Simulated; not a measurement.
# Perturbing Ti3PbO7

Base: a Materials Project structure (computed, not necessarily an observed phase) whose atoms were relaxed with PBE, the cell held.

```
Ti Pb O
1.0
     6.60951    0.00000    0.00000
     0.00000    3.81524    0.00000
    -1.52446    0.00000   10.65276
Ti Pb O
6 2 14
Cartesian
  2.2787 2.8614 9.5768
  2.8064 0.9538 1.0760
  3.7249 2.8614 6.0210
  1.3602 0.9538 4.6317
  0.6804 2.8614 6.9864
  4.4046 0.9538 3.6664
  -0.1921 2.8614 1.6192
  5.2772 0.9538 9.0335
  3.0217 2.8614 0.7882
  2.0634 0.9538 9.8645
  4.3436 2.8614 4.0731
  0.7415 0.9538 6.5796
  1.6187 2.8614 5.0930
  3.4664 0.9538 5.5598
  4.0664 2.8614 10.0491
  1.0186 0.9538 0.6037
  5.3512 2.8614 6.7107
  -0.2661 0.9538 3.9421
  2.6544 2.8614 7.6117
  2.4307 0.9538 3.0411
  0.3925 2.8614 8.7822
  4.6925 0.9538 1.8705
```

Atom numbers follow the list; atoms alike are taken as one site, whose name carries the number of the first.

Level of theory: DFT, PBE, plane waves and PAW (field gradients read without the response of the frozen cores, which leaves them typically 4 to 6 % off), scalar-relativistic, 420 eV cutoff, Γ-centred 4×6×2 k-points, Fermi–Dirac smearing 0.02 eV.

Question: Variant: equal xy, yz and zx engineering shear strains of +2 %, ions at fixed fractional positions. What happens to the gradients (10²¹ V/m²)?

Answer: 

```
site   atoms  V_zz base  η base  V_zz variant  η variant
 Ti1    1, 2       3.63    0.91          2.88       0.93
 Ti3    3, 4      -1.70    0.63         -2.18       0.56
 Ti5    5, 6       3.01    0.51          3.58       0.64
  Pb    7, 8      12.76    0.58         12.36       0.30
  O9   9, 10      -3.07    0.32         -2.95       0.38
 O11  11, 12      -2.72    0.80         -2.61       0.87
 O13  13, 14       2.14    0.13          2.16       0.33
 O15  15, 16       2.11    0.63          2.00       0.67
 O17  17, 18       0.79    0.41          1.02       0.45
 O19  19, 20       1.27    0.30          1.06       0.34
 O21  21, 22      -2.25    0.12         -2.24       0.22
```

The largest change of V_zz is on Ti1, from 3.63 to 2.88. The whole tensor moves most on Pb, by 2.75 along its most changed direction. In per cent, |V_zz| changes by -21 to +28 on Ti, -3 on Pb, -17 to +29 on O (all sites that start above 0.5). Where |V_zz| stays above 0.1, η moves most on Pb, from 0.58 to 0.30.

Spin–orbit coupling is left out, which by the program's warning shifts gradients at and beside heavy atoms such as Pb by some per cent, and by up to a factor of two.
For the variant: The atoms aren't relaxed in the changed cell (largest force 0.4 eV/Å).

Run times: of two timed runs behind this (inputs of 22 atoms), the shorter took 41 s of wall time and the longer 2.1 min, on one thread of Intel Xeon 6975P-C (Granite Rapids). Launch command: `dft run input.yaml --threads 1 --pin off --max-ram 3072MiB --backend cpu --events-out ev --progress --plain --runs-dir out`. The hosts were shared, so the times are rough. The program was a development build.
